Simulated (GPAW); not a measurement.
Input of a GPAW 26.7.0 run:

Contents of run.py:

```python
from ase import Atoms
from ase.filters import FrechetCellFilter
from ase.io import write
from ase.optimize import BFGS
from ase.units import GPa
from gpaw import GPAW, PW, setup_paths

setup_paths.insert(0, '.')

atoms = Atoms(['Ru', 'Ru'],
              cell=[[2.7058, 0.0, 0.0],
                    [-1.3529, 2.3432915376, 0.0],
                    [0.0, 0.0, 4.2819]],
              scaled_positions=[[0.6666666667, 0.3333333333, 0.75],
                                [0.3333333333, 0.6666666667, 0.25]],
              pbc=True)

calc = GPAW(mode=PW(600),
            xc='PBEsol',
            kpts={'size': (8, 8, 5), 'gamma': True},
            occupations={'name': 'fermi-dirac', 'width': 0.05},
            nbands=29,
            convergence={'density': 1e-05, 'forces': 0.0001},
            maxiter=150,
            txt='gpaw.txt')
atoms.calc = calc
opt = BFGS(FrechetCellFilter(atoms, scalar_pressure=10 * GPa), trajectory='relax.traj', logfile='-')
done = opt.run(fmax=0.02, steps=60)
calc.write('gs.gpw')
write('result.traj', atoms)
print('Converged:', done)
print('Cell:', atoms.cell.cellpar().round(4))
print('Volume:', round(atoms.get_volume(), 4))
print(atoms.get_scaled_positions().round(5))
```

Potentials or basis: PAW data sets generated in the run's folder for this functional, pw.

Command:

```sh
$ gpaw-setup -f PBEsol Ru
$ OMP_NUM_THREADS=1 python run.py
```

Task: Predict the band gap on the k mesh.

Result: None (metal or under the smearing width).

Task: What does it give for the relaxed cell?

Result: a = 2.662 Å, b = 2.662 Å, c = 4.209 Å, α = 90.00°, β = 90.00°, γ = 120.00°.

Task: Estimate the relaxed volume.

Result: 12.91 Å³/atom.

Task: Predict the space group after relaxing (to 0.05 Å).

Result: P6_3/mmc (No. 194).

Final structure:
```
CELL_PARAMETERS angstrom
2.66175 0.00000 0.00000
-1.33087 2.30514 0.00000
0.00000 0.00000 4.20926
ATOMIC_POSITIONS crystal
Ru 0.66667 0.33333 0.75000
Ru 0.33333 0.66667 0.25000
```

Caveat: the real-space grid changes only in steps as the cell moves.

Cost: the PBEsol cell relaxation behind this (2 atoms in its input) took 56 s on one thread of Arm Neoverse V2. The host was shared with other jobs, which can slow a run.
